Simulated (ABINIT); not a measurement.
Write the native input for ABINIT 10.8.3 (patched build) that does the following.

```yaml
Task: equation of state
Functional: LDA
Potentials_or_basis: JTH PAW LDA v2.0
Cutoff: 626 eV
k_mesh: 7 × 7 × 7
Occupations: fermi-dirac, width 0.05 eV
Spin: no spin polarisation
Fine-grid_cutoff: 1224.51 eV
```

The system is SrGeO3.

```
CELL_PARAMETERS angstrom
3.85681 0.00000 0.00000
0.00000 3.85681 0.00000
0.00000 0.00000 3.85681
ATOMIC_POSITIONS crystal
Sr 0.00000 0.00000 0.00000
Ge 0.50000 0.50000 0.50000
O 0.00000 0.50000 0.50000
O 0.50000 0.00000 0.50000
O 0.50000 0.50000 0.00000
```

The cell comes from a database or a generator and needn't be the stable form of this composition.

One way to write it, as run:

run.abi

```
# Datasets: one volume each
ndtset 7
scalecart1 3*0.9795861087
scalecart2 3*0.9864848297
scalecart3 3*0.9932883884
scalecart4 3*1.0000000000
scalecart5 3*1.0066227096
scalecart6 3*1.0131594038
scalecart7 3*1.0196128224

# Pseudopotentials
pp_dirpath "./"
pseudos "Sr.LDA_PW-JTH.xml, Ge.LDA_PW-JTH.xml, O.LDA_PW-JTH.xml"

# Structure
acell 3*1.0
rprim
     7.2883146147     0.0000000000     0.0000000000
     0.0000000000     7.2883146147     0.0000000000
     0.0000000000     0.0000000000     7.2883146147
ntypat 3
znucl 38 32 8
natom 5
typat 1 2 3 3 3
xred
     0.0000000000     0.0000000000     0.0000000000
     0.5000000000     0.5000000000     0.5000000000
     0.0000000000     0.5000000000     0.5000000000
     0.5000000000     0.0000000000     0.5000000000
     0.5000000000     0.5000000000     0.0000000000

# Plane-wave basis
ecut 23.0
pawecutdg 45.0
pawovlp 30

# k points
kptopt 1
ngkpt 7 7 7
nshiftk 1
shiftk 0.0 0.0 0.0

# Exchange and correlation
ixc 7

# Bands and occupations
nband 26
occopt 3
tsmear 0.05 eV

# SCF cycle
nstep 100
tolvrs 1.0e-9

# Output
iomode 3
prtwf 0
prtden 0
prteig 0
prtebands 0
enunit 2
```

Potentials or basis: JTH PAW LDA v2.0.

Run with:

```sh
$ mpirun --bind-to none -np 4 abinit run.abi > log 2>&1
```

Results of the run:

```
Equilibrium volume : 10.70 Å³/atom (rough: see the caveat)
Bulk modulus       : 192 GPa (rough)
```

Caveat: pressures at fixed basis lie under the slope of the energies; the minimum lies near or beyond the end of the volumes run; the atomic spheres overlap.

Run time: 42 s on 4 MPI ranks on AMD EPYC 9R45 96-Core Processor (Zen 5) (shared host), peak memory 0.56 GiB a rank.
